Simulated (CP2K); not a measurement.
Runs of CP2K 2026.2 on PbO (Litharge). Symmetry: P4/nmm, No. 129, tetragonal system. Conventional cell: a = 3.990 Å, b = 3.990 Å, c = 5.010 Å, α = 90.00°, β = 90.00°, γ = 90.00°. Around Pb (site symmetry 4mm) lie 4 O at 2.33 Å. O (site symmetry -4m2) has 4 Pb at 2.33 Å as nearest neighbours. 

| level | potentials or basis | spin | soc after scf | k points reduced by the point group | gap on the mesh (eV) | pressure (GPa) | largest force (eV/Å) |
| --- | --- | --- | --- | --- | --- | --- | --- |
| PBE | GTH_SOC_POTENTIALS Pb GTH-PBE-q4, O GTH-PBE-q6; DZVP-MOLOPT-SR-GTH basis | SOC, no magnetisation | yes | - | - | 3.7 | 0.02 |
| PBEsol | GTH_POTENTIALS Pb GTH-PBE-q4, O GTH-PBE-q6; DZVP-MOLOPT-SR-GTH basis | off | - | yes | 1.20 | 2.2 | 0.02 |
| PBEsol | GTH_SOC_POTENTIALS Pb GTH-PBE-q4, O GTH-PBE-q6; DZVP-MOLOPT-SR-GTH basis | SOC, no magnetisation | yes | - | - | 2.2 | 0.02 |
| PBE | GTH_POTENTIALS Pb GTH-PBE-q4, O GTH-PBE-q6; DZVP-MOLOPT-SR-GTH basis | off | - | yes | (a) | 3.7 | 0.02 |

Alike in all rows: task band structure; cell as given; k mesh 7 × 7 × 6; smearing fermi-dirac 0.05 eV.

Fill in the values left out.

(a) 1.30.

Caveats: the basis of atomic orbitals isn't converged, which shifts pressures, moduli and gaps; the potentials were made for another functional, which shifts forces and pressure (some runs); spin-orbit coupling is left out, which as a rule narrows the gap of such compounds by several tenths of an eV (some runs); the mesh misses the band edges, which the band path finds closer together (some runs).

A k mesh can miss the band edges, and rows without SOC leave out spin-orbit coupling on Pb.

Wall time of the runs with 4 atoms in the input: PBE band structure, 21 s; PBEsol band structure, 21 s; PBE band structure with spin-orbit coupling, 29 s; PBEsol band structure with spin-orbit coupling, 30 s. They ran on one thread of Arm Neoverse V1. Launch command: `OMP_NUM_THREADS=1 cp2k.psmp -i pbo_bands.inp -o pbo_bands.out`. This isn't a like-for-like benchmark. The hosts were shared with other jobs.
